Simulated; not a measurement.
Starting structure of a cell relaxation (symmetry kept):

```cif
data_structure
_symmetry_space_group_name_H-M 'P6_3/mmc'
_symmetry_Int_Tables_number 194
_cell_length_a 2.8516
_cell_length_b 2.8516
_cell_length_c 5.5675
_cell_angle_alpha 90.000
_cell_angle_beta 90.000
_cell_angle_gamma 120.000
_cell_volume 39.21
loop_
_atom_site_label
_atom_site_type_symbol
_atom_site_symmetry_multiplicity
_atom_site_Wyckoff_symbol
_atom_site_fract_x
_atom_site_fract_y
_atom_site_fract_z
_atom_site_occupancy
Ti1 Ti 2 c 0.33333 0.66667 0.25000 1
O1 O 2 a 0.00000 0.00000 0.00000 1
```

Computed with DFT PBE, scalar-relativistic, plane waves, PAW.

Plane waves to 420 eV, a k mesh through Γ of 18×18×8 on the computed 4-atom cell and Gaussian smearing (0.10 eV); no spin polarisation.

Problem. What does it relax to?

Solution. The volume decreases by 0.04 Å³/atom to 9.76 Å³/atom, and the energy falls by 0.2 meV/atom. Final structure:
```
Ti O
1.0
     2.85091    0.00000    0.00000
    -1.42546    2.46896    0.00000
     0.00000    0.00000    5.54730
Ti O
2 2
Direct
  0.33333 0.66667 0.25000
  0.66667 0.33333 0.75000
  0.00000 0.00000 0.00000
  0.00000 0.00000 0.50000
```

Spin polarisation was left out, and a magnetic state may lie lower.

This form isn't the usual stable structure of the compound.

Time and hardware: a run of the PBE cell relaxation behind this (4 atoms in its input) took 47 s of wall time on one thread of Arm Neoverse V1, with a peak memory of 0.42 GiB. Command: `dft run input.yaml --threads 1 --pin off --max-ram 2560MiB --backend cpu --events-out ev --progress --plain --runs-dir out`. The host was shared, so the time is rough. The program was a development build.
